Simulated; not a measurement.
CoSi2:

```
CELL_PARAMETERS angstrom
0.00000 2.67800 2.67800
2.67800 0.00000 2.67800
2.67800 2.67800 0.00000
ATOMIC_POSITIONS crystal
Co 0.00000 0.00000 0.00000
Si 0.75000 0.75000 0.75000
Si 0.25000 0.25000 0.25000
```

Base run:

| Quantity | Value |
| --- | --- |
| Program | unnamed code |
| Functional | PBEsol |
| Potentials or basis | built-in PAW |
| Cutoff | 420 eV (not typed: the program's choice for these potentials) |
| k mesh | 7 × 7 × 7 |
| Occupations | fermi-dirac, width 0.05 eV |
| Spin | collinear spin, ferromagnetic start |
| Starting moments | [4.0, 0.0, 0.0] μB |
| Fixed moment | 4 μB |

Its results: pressure 31.1 GPa; site moments Co +2.13; Si +0.38 μB.

Question: The run is repeated on the same cell with these changes: fixed moment from 4 μB to 3 μB; moments at the start from [4.0, 0.0, 0.0] to [3.0, 0.0, 0.0]. What comes out?

Answer: Pressure 20.4 GPa; site moments Co +1.64; Si +0.29 μB.

Caveats: the total moment is fixed, so each spin has its own Fermi level; the PAW data sets come from PBE, with cores solved anew for the run's functional, which leaves a small shift of forces and pressure; the thresholds are loose for stress; the pressure on the cell as given is tens of GPa (some runs).

Time and hardware: of two timed runs behind this (PBEsol single point; inputs of 3 atoms), the shorter needed 1.7 s of wall time and the longer 1.9 s, on 2 threads of AMD EPYC 7R13 (Zen 3). Launch command: `dft run input.yaml --threads 2 --pin off --max-ram 5632MiB --backend cpu --events-out ev --progress --plain --runs-dir out`. The hosts were shared, and the program was a development build.
